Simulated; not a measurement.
# Property card for C₃N₄

The calculation used DFT PBEsol, scalar-relativistic, plane waves, PAW.

Cutoff 420 eV; k points 6×6×6 on the computed 7-atom cell (Γ-centred); Gaussian smearing, width 0.02 eV; no spin polarisation.

The structure is relaxed at this level of theory with its symmetry kept. Whether it is the stable form of this composition wasn't checked.

```
C N
1.0
     2.37785    1.37285    3.40040
    -2.37785    1.37285    3.40040
     0.00000   -2.74571    3.40040
C N
3 4
Cartesian
  0.0000 1.2945 3.3986
  1.1210 -0.6472 3.3986
  -1.1210 -0.6472 3.3986
  1.1669 0.6737 3.3999
  0.0000 -1.3475 3.3999
  0.0000 0.0000 6.7908
  -1.1669 0.6737 3.3999
```

```json
{
  "Space group": "R3m (No. 160)",
  "Volume per atom": "9.51 Å³",
  "Formation energy from the elements' standard states (uncorrected)": "+0.245 eV/atom",
  "Kohn–Sham band gap": "1.27 eV, direct at Γ",
  "Löwdin character of the top 1 eV of the valence band": "N 2p 82 %, N 2s 13 %",
  "Löwdin character of the lowest 1 eV of the conduction band": "C 2p 54 %, N 2p 43 %",
  "Electron masses at the edge by Cartesian direction of the standard setting (m_e; degenerate bands sorted by energy; no spin-orbit coupling)": "x: 0.96, 0.43; y: 0.96, 0.43; z: 1.9, 1.9",
  "Hole masses at the edge by Cartesian direction of the standard setting (m_e; degenerate bands sorted by energy; no spin-orbit coupling)": "x: 2.0, 0.41; y: 2.1, 0.42; z: 24, 24"
}
```

Each cell of C3N4 holds layers, and where no dispersion correction was added their binding is poorly described.

Time and hardware: 10 of the runs behind this (inputs of 2 to 7 atoms) needed 0.39 to 54 s of wall time each (median 16 s), on 2 to 4 threads of Arm Neoverse V1 or Arm Neoverse V2 (where recorded). Of these: PBEsol fixed-volume relaxation (4 runs), 14 to 20 s each on 2 threads; PBEsol single point, 49 s on 2 threads; PBEsol cell relaxation, 54 s on 2 threads. This isn't a like-for-like benchmark. Some hosts were shared with other jobs. The program was a development build.
